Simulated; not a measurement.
# LuBrO (P4/nmm): reference runs

Reference runs on LuBrO: the cell as given and a disturbed copy.

All numbers are computed with an electronic-structure code; they aren't measurements. Logs are shortened: lines on timing, memory, paths and dates and some standing lists are left out, and cuts for length are marked.

## Step 1: Starting point

The structure is tetragonal, space group P4/nmm (No. 129). Conventional cell: a = 3.765 Å, b = 3.765 Å, c = 8.354 Å, α = 90.00°, β = 90.00°, γ = 90.00°. Lu (site symmetry 4mm) has 4 O at 2.18 Å as nearest neighbours. Br (site symmetry 4mm) is surrounded by 4 Lu at 3.12 Å and 4 O at 3.33 Å. O (site symmetry -4m2) is surrounded by 4 Lu at 2.18 Å.

## Step 2: Single point, PBE

File input.yaml:

```yaml
crystal:
  lattice:
    - [3.7646, 0.0, 0.0]
    - [0.0, 3.7646, 0.0]
    - [0.0, 0.0, 8.354]
  atoms:
    - { symbol: Lu, position: [0.5, 0.0, 0.63276] }
    - { symbol: Lu, position: [0.0, 0.5, 0.36724] }
    - { symbol: Br, position: [0.0, 0.5, 0.8282] }
    - { symbol: Br, position: [0.5, 0.0, 0.1718] }
    - { symbol: O, position: [0.5, 0.5, 0.5] }
    - { symbol: O, position: [0.0, 0.0, 0.5] }
hamiltonian:
  xc: pbe
  pseudopotentials: { kind: paw }
kpoints:
  mp_grid: { grid: [7, 7, 4] }
scf:
  occupations: { method: fermi_dirac, width: 0.05 }
output:
  forces: true
  stress: true
  eigenvalues: true
```

Potentials or basis: built-in PAW.

Command:

```bash
dft run input.yaml --threads 2 --pin off --max-ram 5120MiB --backend cpu --events-out ev --progress --plain --runs-dir out
```

What it wrote:

```text
Warning: RAYON_NUM_THREADS=2 ignored (pool sized by the plan → 2); use --threads N
Engine: dft, x86_64-unknown-linux-gnu
Pseudopotentials: kind: paw
Pseudopotential: Lu, paw, valence charge 25, recommended cutoff 420 eV (normal), Lu.paw
Pseudopotential: Br, paw, valence charge 7, recommended cutoff 420 eV (normal), Br.paw
Pseudopotential: O, paw, valence charge 6, recommended cutoff 420 eV (normal), O.paw
Functional definition: PBE
  parameter kappa = 0.804
  parameter beta = 0.06672455060314922
  exchange = pbe_x(kappa = kappa, mu = beta*pi^2/3)
  correlation = pbe_c(beta = beta)
Crystal: 6 atoms, lattice volume = 118.395 Å³
Basis set: ecut = 420 eV, 2331 PW (Γ), exchange–correlation on 54×54×120 points (8 copies of the dense FFT grid, shifted against one another)
Bands: 46, of which v1, the nominal top of the filled ones, is band 38 counted from 1 (37 counted from 0)
Symmetry: 16 space group operations
Space group: P4/nmm (ITA 129), of the structure as read, at distance tolerance 4.9e-5 Å
k-points: 30 of 196
Non-local potential: Lu, projectors of the file, l = 0: 3, l = 1: 2, l = 2: 2, l = 3: 3
Non-local potential: Br, projectors of the file, l = 0: 2, l = 1: 2, l = 2: 2
Non-local potential: O, projectors of the file, l = 0: 2, l = 1: 2, l = 2: 1
PAW form: soft (Blöchl's): semilocal exchange-correlation on the pseudo side does not see the compensation charge
PAW one-centre angular grid: Lu, 590 points (default); XC on 64 Gauss nodes
PAW one-centre angular grid: Br, 110 points (default); XC on 64 Gauss nodes
PAW one-centre angular grid: O, 110 points (default); XC on 64 Gauss nodes
Initial density: superposition of atomic densities (neutral atoms: chi_scale 0, normalization atom), corrected by the library's trained network
Initial wavefunctions: pseudopotential atomic-orbital guess
Functional: x = pbe(κ = 0.804, μ = 0.2195149727645171), c = pbe(β = 0.06672455060314922)
SCF iter   1: F=—  HF=-36178.003111 eV  |F-HF|=—  |Δ(HF+E_count)|=         —  Δρ=2.78e-3  dr2=3.37e-3  ethr=1.77e-3  ⟨swp⟩=6.6  Hψ=6336  notcnv=0  defer=1
preconditioner: auto → Resta (q_TF=auto, 2.534 Å⁻¹)  ε∞=5.4  [insulator: Δε(μ)=4.178 eV  Ē_g=13.807 eV  σ=0.050 eV  W_gap=1.00  n_scr=38 (ndim 8)  ℏωp=29.0 eV  f_vac=0.096  D(μ)=0.00/eV (n_scr^D=0)  ε∞_Penn≈5.4]
SCF iter   2: F=—  HF=-36177.999961 eV  |F-HF|=—  |Δ(HF+E_count)|=   3.15e-3  Δρ=1.51e-3  dr2=8.17e-4  ethr=4.44e-6  ⟨swp⟩=3.2  Hψ=3980  notcnv=0  defer=53
SCF iter   3: F=—  HF=-36177.999655 eV  |F-HF|=—  |Δ(HF+E_count)|=   3.06e-4  Δρ=6.24e-4  dr2=2.45e-4  ethr=1.08e-6  ⟨swp⟩=2.9  Hψ=3287  notcnv=0  defer=12
automatic band count: iteration 3 solves 44 bands in place of 46: the levels show a gap, and the empty bands left out lie too high to hold charge; the band table lists the bands solved (type scf.n_extra_bands for more)
SCF iter   4: F=—  HF=-36177.999487 eV  |F-HF|=—  |Δ(HF+E_count)|=   1.68e-4  Δρ=1.52e-4  dr2=3.10e-5  ethr=3.22e-7  ⟨swp⟩=3.4  Hψ=2902  notcnv=0  defer=12
SCF iter   5: F=—  HF=-36177.999464 eV  |F-HF|=—  |Δ(HF+E_count)|=   2.22e-5  Δρ=7.59e-5  dr2=8.20e-6  ethr=4.08e-8  ⟨swp⟩=2.2  Hψ=2435  notcnv=0  defer=12
SCF iter   6: F=—  HF=-36177.999466 eV  |F-HF|=—  |Δ(HF+E_count)|=   1.24e-6  Δρ=1.18e-5  dr2=1.80e-7  ethr=1.08e-8  ⟨swp⟩=2.0  Hψ=2203  notcnv=0  defer=12
SCF iter   7: F=-36177.999466 eV  HF=-36177.999466 eV  |F-HF|=3.59e-9  |Δ(HF+E_count)|=   4.48e-8  Δρ=4.85e-6  dr2=1.83e-8  ethr=1.32e-10  ⟨swp⟩=11.6  Hψ=8492  notcnv=0
SCF 1 converged in 7 iterations: F = -36177.999466 eV  dr2 = 1.83e-8
SCF converged after 7 iterations
Free energy (F): -36177.999466 eV
Harris-Foulkes:  -36177.999466 eV  (|F-HF|=3.59e-9)
Internal energy: -36177.999466 eV  (E = F + TS)
E sigma→0 (E₀):  -36177.999466 eV
Fermi energy:    10.272855 eV
--- Per-component energies (eV) ---
  E_band       = -125.612654
  E_kinetic    = 1459.710915
  E_local      = -21455.744221  (includes V_loc(G=0)·N_el)
  E_nonlocal   = 1390.454250
  E_hartree    = 9392.590978
  E_xc         = -1116.944607
  E_vxc        = -917.449882  (∫ρ·V_xc dr)
  E_paw        = -19557.698179  (= ΣΔE_a)
  E_vpaw       = 612.237921  (= ΣTr[D̂ρ^β])
  E_aug_tail   = 0.004998  (compensation charges beyond the density's cutoff)
  E_ewald      = -6290.373600
  E_smearing   = -0.000000  (= −TS)
  E_closure    = 0.000000  (closes the sum)
  Σ components = -36177.999466   (vs F -36177.999466, Δ=0.00e0)
--- Forces (eV/Å), atoms counted from 1 ---
  atom   1  Lu     0.00000000     0.00000000     0.07583893
  atom   2  Lu    -0.00000000     0.00000000    -0.07583893
  atom   3  Br     0.00000000     0.00000000     0.08791858
  atom   4  Br    -0.00000000     0.00000000    -0.08791858
  atom   5  O     -0.00000000     0.00000000     0.00000000
  atom   6  O      0.00000000     0.00000000     0.00000000
  max |Σ_I F_I| component: 6.94e-17 eV/Å
--- Stress (GPa, compression-positive) ---
        1.998369       0.000000      -0.000000
        0.000000       1.998369       0.000000
       -0.000000       0.000000       2.481832
  P = ⅓ Tr σ = 2.1595 GPa (21.595 kbar)
--- Band table (eV; the first three rows and the last of 30) ---
  k-point 0: bands = ["-45.6964", "-45.6715", "-16.8841", "-16.4541", "-16.4541", "-16.4352", "-16.2916", "-16.2916", "-8.5491", "-8.0040", "-5.3422", "-5.1885", "3.9888", "4.6548", "4.6548", "5.1286", "5.4112", "5.4112", "5.4636", "5.6268", "5.6347", "5.6545", "5.6545", "5.6780", "5.6780", "5.6831", "5.7119", "5.7263", "5.7263", "5.8511", "6.1012", "7.1840", "7.1840", "7.3128", "7.3128", "8.0698", "8.0698", "8.1716", "12.3536", "12.4167", "13.6264", "13.8490", "14.7475", "15.4219"]
  k-point 1: bands = ["-45.6964", "-45.6715", "-16.8840", "-16.4541", "-16.4541", "-16.4353", "-16.2916", "-16.2916", "-8.5478", "-8.0040", "-5.3915", "-5.1380", "3.8873", "4.6551", "4.6551", "5.1287", "5.4101", "5.4101", "5.5198", "5.6172", "5.6268", "5.6532", "5.6532", "5.6784", "5.6784", "5.6831", "5.7120", "5.7281", "5.7281", "5.8508", "6.3962", "7.0813", "7.0813", "7.4762", "7.4762", "7.8381", "8.0068", "8.0068", "12.3978", "12.7082", "13.6913", "13.8505", "14.7738", "15.4183"]
  k-point 2: bands = ["-45.6964", "-45.6715", "-16.8839", "-16.4541", "-16.4541", "-16.4354", "-16.2916", "-16.2916", "-8.5466", "-8.0040", "-5.4261", "-5.1022", "3.8002", "4.6553", "4.6553", "5.1286", "5.4089", "5.4089", "5.5677", "5.5912", "5.6269", "5.6519", "5.6519", "5.6788", "5.6788", "5.6831", "5.7121", "5.7299", "5.7299", "5.8506", "7.0288", "7.0288", "7.0314", "7.1763", "7.6216", "7.6216", "7.9111", "7.9111", "12.5399", "12.8892", "13.7662", "13.8519", "15.0545", "15.3064"]
  k-point 29: bands = ["-45.6769", "-45.6757", "-16.8874", "-16.8691", "-16.5479", "-16.5338", "-16.3861", "-16.3843", "-7.6563", "-7.6292", "-4.8922", "-4.8805", "3.8416", "3.9496", "5.2104", "5.2416", "5.3691", "5.4072", "5.4689", "5.4965", "5.6093", "5.6157", "5.6263", "5.6382", "5.6653", "5.6713", "5.6793", "5.7025", "5.7321", "5.7753", "6.0054", "6.0150", "6.9322", "7.0355", "7.4003", "7.4067", "7.4067", "7.6181", "13.0746", "13.0765", "14.4364", "14.4575", "14.7125", "14.9201"]
```

Run time: 1.7 s. Hardware: 2 threads of AMD EPYC 9B45 (Zen 5), shared host; peak memory 0.5 GiB.

Results:

```yaml
Free_energy: -36177.9995 eV
Pressure: 2.2 GPa
Largest_force: 0.088 eV/Å
Band_gap_on_the_k_mesh: 4.18 eV, direct
```

Forces on the atoms (eV/Å):
```
Lu   0.000  0.000  0.076
Lu   0.000  0.000 -0.076
Br   0.000  0.000  0.088
Br   0.000  0.000 -0.088
O    0.000  0.000  0.000
O    0.000  0.000  0.000
```

Caveat: odd divisions of the mesh miss points on the zone boundary, where band edges often lie, so the gap on the mesh can be too wide; spin-orbit coupling is left out, which moves the levels of the heavy elements; this functional lacks dispersion, which binds the layers, so the pressure and a relaxed spacing across them are unreliable. A k mesh can miss the band edges.

## Step 3: Single point, PBE (atoms moved at random, drawn with an rms of 0.05 Å)

File input.yaml:

```yaml
crystal:
  lattice:
    - [3.7646, 0.0, 0.0]
    - [0.0, 3.7646, 0.0]
    - [0.0, 0.0, 8.354]
  atoms:
    - { symbol: Lu, position: [0.505623, -0.013327, 0.630632] }
    - { symbol: Lu, position: [0.013928, 0.497831, 0.371956] }
    - { symbol: Br, position: [-0.004527, 0.508241, 0.829335] }
    - { symbol: Br, position: [0.517718, 0.008479, 0.177012] }
    - { symbol: O, position: [0.494379, 0.493908, 0.497518] }
    - { symbol: O, position: [-0.011511, -0.000442, 0.498743] }
hamiltonian:
  xc: pbe
  pseudopotentials: { kind: paw }
kpoints:
  mp_grid: { grid: [7, 7, 4] }
scf:
  occupations: { method: fermi_dirac, width: 0.05 }
output:
  forces: true
  stress: true
  eigenvalues: true
  write_density: true
  write_potential: true
  elf: true
  volumetric_format: npy
```

Potentials or basis: built-in PAW.

Command:

```bash
dft run input.yaml --threads 2 --pin off --max-ram 5120MiB --backend cpu --events-out ev --progress --plain --runs-dir out
```

What it wrote:

```text
[... 73 lines left out ...]
  k-point 1: bands = ["-45.7971", "-45.5828", "-16.9528", "-16.5377", "-16.5292", "-16.4365", "-16.2715", "-16.2627", "-8.6912", "-8.2145", "-5.3658", "-5.0957", "3.7652", "4.5119", "4.5187", "5.0050", "5.3303", "5.3402", "5.4565", "5.5381", "5.5760", "5.5786", "5.6602", "5.6779", "5.6990", "5.7010", "5.7639", "5.7864", "5.7880", "5.8601", "6.4196", "7.0390", "7.0482", "7.4856", "7.4901", "7.8384", "7.9523", "7.9607", "12.3906", "12.7191", "13.7429", "13.8093", "14.8498", "15.4577", "15.5798", "16.1038"]
  k-point 2: bands = ["-45.7971", "-45.5828", "-16.9527", "-16.5377", "-16.5292", "-16.4366", "-16.2715", "-16.2627", "-8.6902", "-8.2145", "-5.3968", "-5.0634", "3.6861", "4.5120", "4.5188", "5.0048", "5.3300", "5.3394", "5.4743", "5.5381", "5.5759", "5.5785", "5.6602", "5.6818", "5.6991", "5.7008", "5.7639", "5.7870", "5.7886", "5.8600", "6.9732", "7.0030", "7.0390", "7.2052", "7.6380", "7.6430", "7.8394", "7.8542", "12.5206", "12.9212", "13.7439", "13.8806", "15.0402", "15.3960", "15.4549", "15.5251"]
  k-point 98: bands = ["-45.7916", "-45.5789", "-16.9527", "-16.8926", "-16.5539", "-16.4187", "-16.3941", "-16.3104", "-8.0765", "-7.9650", "-5.0572", "-4.9277", "4.1993", "4.4944", "4.7371", "4.8555", "5.1384", "5.2833", "5.3988", "5.4746", "5.5450", "5.5499", "5.5870", "5.6314", "5.6822", "5.7035", "5.7292", "5.7573", "5.8352", "5.9429", "6.2627", "6.4051", "6.5465", "7.0124", "7.2178", "7.3995", "7.4876", "7.5701", "13.5103", "13.7514", "14.1944", "14.4208", "14.9590", "15.1198", "15.6533", "15.7026"]
```

v_z.tsv:

```text
# z_ang	v_es[eV]	v_tot[eV]
# format = dft-planar-average/11
# xc	pbe
# density_cutoff_ev	1680
# datasets	Lu=:simpson_from_first_knot:soft	Br=:simpson_from_first_knot:soft	O=:simpson_from_first_knot:soft
# lattice	3.764600000	0.000000000	0.000000000
# lattice	0.000000000	3.764600000	0.000000000
# lattice	0.000000000	0.000000000	8.354000000
# sites	6
# site	71	1.903468346	-0.050170824	5.268299728
# site	71	0.052433349	1.874134583	3.107320424
# site	35	-0.017042344	1.913324069	6.928264590
# site	35	1.949001183	0.031920043	1.478758248
# site	8	1.861139183	1.859366057	4.156265372
# site	8	-0.043334311	-0.001663953	4.166499022
0.000000	1.440220e1	8.980661e0
0.139233	1.435906e1	8.876162e0
0.278467	1.413287e1	8.404032e0
0.417700	1.371162e1	7.568599e0
0.556933	1.299929e1	6.310810e0
0.696167	1.163438e1	4.316907e0
[... 52 lines left out ...]
8.075533	1.396296e1	8.108925e0
8.214767	1.427823e1	8.730973e0
```

Wall time 11 s (2 threads of AMD EPYC 9B45 (Zen 5), shared host); peak memory 0.68 GiB.

What came out:

* Free energy: -36177.9073 eV
* Pressure: 3.7 GPa
* Largest force: 1.246 eV/Å
* Band gap on the k mesh: 4.16 eV, direct

Forces in eV/Å, atoms in the order of the input:
```
Lu  -0.419  0.259  0.362
Lu  -0.717 -0.013 -1.019
Br   0.003 -0.027 -0.022
Br  -0.108 -0.041 -0.243
O    0.549  0.015  0.578
O    0.691 -0.193  0.344
```

Levels at points of the mesh, in eV from the valence-band top:
```
            k point  band 36  band 37  band 38  band 39  band 40  band 41
 (0.00, 0.00, 0.00)    -0.15    -0.14     0.00     4.16     4.27     5.57
(0.00, 0.00, -0.50)    -0.53    -0.33    -0.31     4.35     4.75     5.57
```

Caveat: odd divisions of the mesh miss points on the zone boundary, where band edges often lie, so the gap on the mesh can be too wide; spin-orbit coupling is left out, which moves the levels of the heavy elements.
